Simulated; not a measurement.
The system is LuBi.

```xyz
2
Lattice="0.0000 3.1020 3.1020 3.1020 0.0000 3.1020 3.1020 3.1020 0.0000" Properties=species:S:1:pos:R:3 pbc="T T T"
Bi    0.0000    0.0000    0.0000
Lu    3.1020    3.1020    3.1020
```

The cell comes from a database or a generator and needn't be the stable form of this composition.

Program: an electronic-structure code. Alike in all runs: task band structure; no spin polarisation; cell as given; smearing fermi-dirac 0.05 eV; basis error allowed 0.001 eV/atom.

Task: Order these runs on this cell by their pressure, lowest first.
A. level r2SCAN; potentials or basis all-electron LAPW, scalar-relativistic; k mesh 8 × 8 × 8; cutoff (eV) 216
B. level PBEsol; potentials or basis all-electron LAPW, scalar-relativistic; k mesh 6 × 6 × 6; cutoff (eV) 216
C. level LDA; potentials or basis all-electron LAPW, scalar-relativistic; k mesh 8 × 8 × 8; cutoff (eV) 216
D. level PBEsol; potentials or basis all-electron LAPW, non-relativistic; k mesh 8 × 8 × 8; cutoff (eV) 214

Result: C (-3.9 GPa), B (-1.9 GPa), A (-0.1 GPa), D (2.4 GPa).

Caveats: relativity is left out, which matters for the heavier elements (some runs); the k mesh is thin for a metal, which can move the energy by tens of meV per atom (some runs).

Not every run made on this cell is shown here.

Wall time of the runs with 2 atoms in the input: PBEsol band structure (2 runs), 14 to 21 s each; LDA band structure, 26 s; r2SCAN band structure, 30 s. They ran on one thread of various AMD EPYC, Arm Neoverse and Intel Xeon processors. The times give a sense of scale, and aren't a controlled comparison. The hosts were shared with other jobs. The program was a development build.
